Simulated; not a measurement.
## SrH4O3: do the settings matter for the field gradients?

Cell: a Materials Project structure (computed, not necessarily an observed phase).

```cif
data_SrH4O3
_symmetry_space_group_name_H-M 'P2_1'
_symmetry_Int_Tables_number 4
_cell_length_a 3.6641
_cell_length_b 6.6215
_cell_length_c 6.1227
_cell_angle_alpha 90.000
_cell_angle_beta 90.024
_cell_angle_gamma 90.000
loop_
_atom_site_label
_atom_site_type_symbol
_atom_site_symmetry_multiplicity
_atom_site_Wyckoff_symbol
_atom_site_fract_x
_atom_site_fract_y
_atom_site_fract_z
Sr Sr 2 a 0.9991 0.7510 0.3701
H3 H 2 a 0.7881 0.8276 0.8785
H4 H 2 a 0.2071 0.8287 0.8786
H7 H 2 a 0.4946 0.5976 0.0308
H9 H 2 a 0.5013 0.6017 0.7052
O11 O 2 a 0.9974 0.8759 0.7862
O13 O 2 a 0.4983 0.7418 0.0568
O15 O 2 a 0.4999 0.5353 0.5643
```

One atom of each set is listed.

Reference run. Level of theory: DFT, PBE, plane waves and PAW, scalar-relativistic, 420 eV cutoff, Γ-centred 7×4×4 k-points, Fermi–Dirac smearing 0.02 eV.

Question: The input is changed as follows: `basis.ecutrho_ratio`: not typed → 6. What happens to V_zz (10²¹ V/m²) and η?

Answer: 

| site | V_zz reference | η reference | V_zz changed | η changed |
| --- | --- | --- | --- | --- |
| Sr | 4.05 | 0.77 | 4.05 | 0.77 |
| H3 | 2.61 | 0.11 | 2.62 | 0.11 |
| H4 | 2.64 | 0.11 | 2.65 | 0.11 |
| H7 | 4.43 | 0.02 | 4.42 | 0.02 |
| H9 | 4.47 | 0.00 | 4.46 | 0.00 |
| O11 | -10.58 | 0.79 | -10.59 | 0.79 |
| O13 | 12.57 | 0.14 | 12.58 | 0.14 |
| O15 | 12.69 | 0.08 | 12.70 | 0.08 |

No V_zz moves by more than 0.02. SCF iterations: 7 and 7.

On the reference run: The largest force is 0.4 eV/Å, so the atoms aren't at the calculated equilibrium and relaxing them would move these values. Without spin–orbit coupling (the program notes it for Sr) the gradients can shift by some per cent, and by up to a factor of two, as the program warns. The lattice is static: at room temperature water may turn and average the couplings of its hydrogen.

Cost: of two timed runs behind this (inputs of 16 atoms), the shorter needed 49 s of wall time and the longer 55 s, on one thread of Arm Neoverse V1. Launch command: `dft run input.yaml --threads 1 --pin off --max-ram 2560MiB --backend cpu --events-out ev --progress --plain --runs-dir out`. The hosts were shared with other jobs. The program was a development build.
